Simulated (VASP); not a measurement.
Crystal: AlP.

```
Al P
1.0
     3.88768    0.00000    0.00000
    -1.94384    3.36683    0.00000
     0.00000    0.00000    6.38072
Al P
2 2
Direct
  0.33333 0.66667 0.00004
  0.66667 0.33333 0.50004
  0.33333 0.66667 0.37496
  0.66667 0.33333 0.87496
```

Measurements of this composition are mostly on another form, of space group No. 216.

- Program: VASP 6.6.1
- Task: relaxation of cell and atoms
- Functional: LDA
- Potentials or basis: VASP PAW LDA potentials, release 64 (Al, P)
- Cutoff: 600 eV
- k mesh: 9 × 9 × 4
- Occupations: gaussian, width 0.02 eV
- Spin: no spin polarisation

At the start: pressure -3.3 GPa; volume 20.88 Å³/atom.

**Question.** Where does the relaxation end?

**Answer.** Over 6 steps the energy falls by 8.6 meV/atom and the volume is 20.07 Å³/atom (-3.9 %); space group P6_3mc (No. 186, to 0.05 Å).

The path:
| step | energy change (eV) | largest force (eV/Å) | pressure (GPa) | volume (Å³) |
| --- | --- | --- | --- | --- |
| 1 | 0.0000 | 0.0024 | -3.29 | 83.52 |
| 2 | -0.0222 | 0.0151 | 2.18 | 78.44 |
| 3 | -0.0345 | 0.0080 | 0.00 | 80.28 |
| 4 | -0.0345 | 0.0083 | 0.07 | 80.21 |
| 5 | -0.0345 | 0.0020 | -0.04 | 80.30 |
| 6 | -0.0345 | 0.0034 | -0.01 | 80.28 |

Final structure:
```
Al P
1.0
     3.83641    0.00000    0.00000
    -1.91821    3.32243    0.00000
     0.00000    0.00000    6.29857
Al P
2 2
Direct
  0.33333 0.66667 0.00008
  0.66667 0.33333 0.50008
  0.33333 0.66667 0.37492
  0.66667 0.33333 0.87492
```

Run time: the LDA cell relaxation behind this (4 atoms in its input) took 49 s on one MPI rank of Intel Xeon Platinum 8559C (Emerald Rapids). The command was `mpirun -np 1 vasp_std > vasp.out`. The host was shared, so the time is rough.
